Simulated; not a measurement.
# MnRh: the effect of functional

MnRh:

```xyz
2
Lattice="3.0642 0.0000 0.0000 0.0000 3.0642 0.0000 0.0000 0.0000 3.0642" Properties=species:S:1:pos:R:3 pbc="T T T"
Rh    1.5321    1.5321    1.5321
Mn    0.0000    0.0000    0.0000
```

The cell isn't the ideal one: volume scaled by 1.02.

Alike in all runs:

* Program: an electronic-structure code
* Task: single point
* Potentials or basis: all-electron LAPW, scalar-relativistic
* Cutoff: 273 eV (chosen from the basis error)
* Basis error allowed: 0.001 eV/atom
* k mesh: 9 × 9 × 9
* Occupations: fermi-dirac, width 0.05 eV
* Spin: collinear spin, ferromagnetic start
* Starting moments: [0.6, 4.0] μB

```tsv
functional	pressure (GPa)	moment (μB)
LDA	-19.2	4.08
PBEsol	-13.2	4.09
r2SCAN	?	?
```

Q: What does the run with functional r2SCAN give?

A: Pressure -6.7 GPa; moment 4.17 μB.

Time and hardware: 3 timed runs behind this (inputs of 2 atoms) took 12 to 36 s of wall time each, on 2 threads of Intel Xeon Platinum 8375C (Ice Lake). The hosts were shared, so the times are rough. The program was a development build.
